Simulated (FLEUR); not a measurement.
Runs of FLEUR MaX-R8.1 (later development tree) on BaF2. The structure is hexagonal, space group P6_3/mmc (No. 194). The conventional cell has a = 4.455 Å, b = 4.455 Å, c = 6.217 Å, α = 90.00°, β = 90.00°, γ = 120.00°. Ba (site symmetry -6m2) is surrounded by 3 F at 2.57 Å. Around F (site symmetry -6m2) lie 3 Ba at 2.57 Å. Around F (site symmetry -3m) lie 6 Ba at 3.01 Å and 8 F at 3.01 to 3.11 Å. The cell comes from a database or a generator and needn't be the stable form of this composition.

| task | level | muffin-tin radii | max iterations | mixer history | density convergence | gap on the mesh (eV) |
| --- | --- | --- | --- | --- | --- | --- |
| band structure | PBEsol | Ba 2.48, F 2.02 bohr | 60 | 15 | 1e-05 me/bohr^3 | 5.79 |
| band structure | LDA | Ba 2.48, F 2.02 bohr | 60 | 15 | 1e-05 me/bohr^3 | 5.69 |
| single point | PBEsol | Ba 2.41, F 1.96 bohr | 60 | 15 | 1e-05 me/bohr^3 | 5.79 |
| band structure | r2SCAN | Ba 2.48, F 2.02 bohr | 80 | 30 | 0.0001 me/bohr^3 | (a) |

Alike in all rows: potentials or basis all-electron, FLAPW; no spin polarisation; cell as given; k mesh 7 × 7 × 5; smearing fermi-dirac 0.05 eV; kmax 4.1 1/bohr.

Task: Fill in the values left out.

Result: (a) 6.78.

Caveats: spin-orbit coupling is left out, which moves the levels of the heavy elements; an odd mesh through Γ misses points on the zone boundary, where band edges often lie (some runs); the meta-GGA is that of a development version, with a GGA for the radial functions and cores and without core tails (some runs); the mesh misses the band edges, which the band path finds closer together (some runs).

A k mesh can miss the band edges, and the runs leave out spin-orbit coupling on Ba.

Not every run made on this cell is shown here.

Wall time of the runs with 6 atoms in the input: r2SCAN band structure, 61 s; LDA band structure, 66 s; PBEsol single point, 67 s; PBEsol band structure, 2.3 min. They ran on 4 MPI ranks of various Arm Neoverse and Intel Xeon processors. Launch command of the longest: `inpgen -f crystal.txt -profile fastHighL; mpirun -n 4 fleur_MPI -pe_per_kpt 1; mpirun -n 4 fleur_MPI -pe_per_kpt 1 (bands)`. This isn't a like-for-like benchmark. The hosts were shared with other jobs.
